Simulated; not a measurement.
Runs of the program on MgO2. Symmetry: Pa-3, No. 205, cubic system. Conventional cell: a = 4.829 Å, b = 4.829 Å, c = 4.829 Å, α = 90.00°, β = 90.00°, γ = 90.00°. Mg (site symmetry -3) has 6 O at 2.07 Å as nearest neighbours. O (site symmetry 3) is surrounded by 1 O at 1.50 Å. The cell is a database's computed one.

| level | cutoff (eV) | gap on the mesh (eV) | pressure (GPa) | relaxed volume (Å³/atom) |
| --- | --- | --- | --- | --- |
| PBEsol | 420 | 3.97 | 0.0 | 9.45 |
| revPBE | 420 | 3.84 | 0.0 | 10.06 |
| PBE | 420 | 3.87 | 0.0 | 9.77 |
| RPBE | 420 | (a) | 0.0 | 10.14 |
| r2SCAN | 500 | 4.71 | 0.0 | 9.41 |
| LDA | 420 | (c) | 0.0 | (b) |
| BLYP | 420 | 3.76 | 0.0 | 9.96 |

Alike in all rows: task relaxation of cell and atoms; potentials or basis built-in PAW; no spin polarisation; cell relaxed; k mesh 6 × 6 × 6; smearing fermi-dirac 0.05 eV.

Fill in the values left out.

(a) 3.82; (b) 9.07; (c) 4.13.

Caveats: the plane-wave basis is chosen anew once the cell has moved, so the energies of steps on either side of that aren't comparable; the PAW data sets come from PBE, with cores solved anew for the run's functional, which leaves a small shift of forces and pressure (some runs).

A k mesh can miss the band edges.

Timing: 7 timed runs behind this (inputs of 12 atoms) took 8.7 to 11 s of wall time each (median 9.4 s), on 4 threads of Intel Xeon 6975P-C (Granite Rapids). Of these: r2SCAN cell relaxation, 8.7 s; LDA cell relaxation, 9.2 s; RPBE cell relaxation, 11 s; BLYP cell relaxation, 11 s. Each time covers all that its run computed. The hosts were shared, and the program was a development build.
